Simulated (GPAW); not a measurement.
Write an ASE script for GPAW 26.7.0 that does the following.

| Item | Value |
| --- | --- |
| Task | dielectric tensor |
| Functional | PBE |
| Potentials or basis | GPAW PAW data sets (gpaw-data 1.2.1) |
| Cutoff | 500 eV |
| Basis | pw |
| k mesh | 7 × 7 × 7 |
| Occupations | fermi-dirac, width 0.001 eV |
| Spin | no spin polarisation |
| Hubbard terms | Cu d U = 2.0 eV |
| Response ecut | 80 eV |
| Maxiter | 150 |
| Response k mesh | 15 × 15 × 15 |
| Response bands | 29 |
| Kernels | ["RPA"] |
| Coarser k mesh | 15 × 15 × 15 |

CuCl:

```xyz
2
Lattice="1.9172 1.1069 3.0686 -1.9172 1.1069 3.0686 0.0000 -2.2137 3.0686" Properties=species:S:1:pos:R:3 pbc="T T T"
Cu    0.0000    0.0000    9.0887
Cl    0.0000    0.0000    2.2619
```

The cell is a database's computed one.

These files were run (other wordings do the same):

run.py

```python
import numpy as np
from ase import Atoms
from ase.dft.bandgap import bandgap
from ase.io import write
from gpaw import GPAW, PW
from gpaw.response.df import DielectricFunction

atoms = Atoms(['Cu', 'Cl'],
              cell=[[1.9171589926, 1.1068722605, 3.0685595079],
                    [-1.9171589926, 1.1068722605, 3.0685595079],
                    [0.0, -2.2137445209, 3.0685595079]],
              scaled_positions=[[0.987294, 0.987294, 0.987294],
                                [0.245706, 0.245706, 0.245706]],
              pbc=True)

calc = GPAW(mode=PW(500),
            xc='PBE',
            kpts={'size': (7, 7, 7), 'gamma': True},
            occupations={'name': 'fermi-dirac', 'width': 0.001},
            setups={'Cu': ':d,2.0'},
            nbands=19,
            convergence={'density': 1e-06},
            maxiter=150,
            txt='gpaw.txt')
atoms.calc = calc
energy = atoms.get_potential_energy()
calc.write('gs.gpw')
write('result.traj', atoms)
print(f'Energy: {energy:.6f} eV')
print('Fermi level:', round(calc.get_fermi_level(), 4), 'eV')
print(f'Gap: {bandgap(calc)[0]:.4f} eV, direct: {bandgap(calc, direct=True)[0]:.4f} eV')

for size in [(15, 15, 15)]:
    name = 'x'.join(str(n) for n in size)
    dense = calc.fixed_density(kpts={'size': size, 'gamma': True},
                               nbands=35, convergence={'bands': 29, 'eigenstates': 1e-7},
                               update_fermi_level=True, txt=f'dense-{name}.txt')
    dense.write(f'{name}.gpw', mode='all')
    df = DielectricFunction(f'{name}.gpw', frequencies=np.array([0.0]), hilbert=False, eta=0.001,
                            ecut=80, nbands=29, intraband=False, txt=f'df-{name}.txt')
    for xc in ['RPA']:
        for direction in ['x', 'y', 'z', [0, 1, 1], [1, 0, 1], [1, 1, 0]]:
            e0, e = df.get_macroscopic_dielectric_constant(xc=xc, direction=direction)
            print(f'{name} {xc} {direction}: {e0:.4f} without, {e:.4f} with local fields')
```

Potentials or basis: GPAW PAW data sets (gpaw-data 1.2.1), pw.

Launch:

```bash
$ OMP_NUM_THREADS=1 python run.py
```

It gave:

```
Band gap on the k mesh                  : 0.96 eV, direct
Electronic dielectric tensor (diagonal) : 4.44, 4.44, 4.19
```

Caveat: the long-wavelength limit can be off by several per cent where d states take part; response on these states lacks terms of the Hamiltonian; an odd mesh through Γ misses points on the zone boundary, where band edges often lie.

It took 3 min on 1 thread of Arm Neoverse V1 (shared host), peak memory 0.56 GiB.
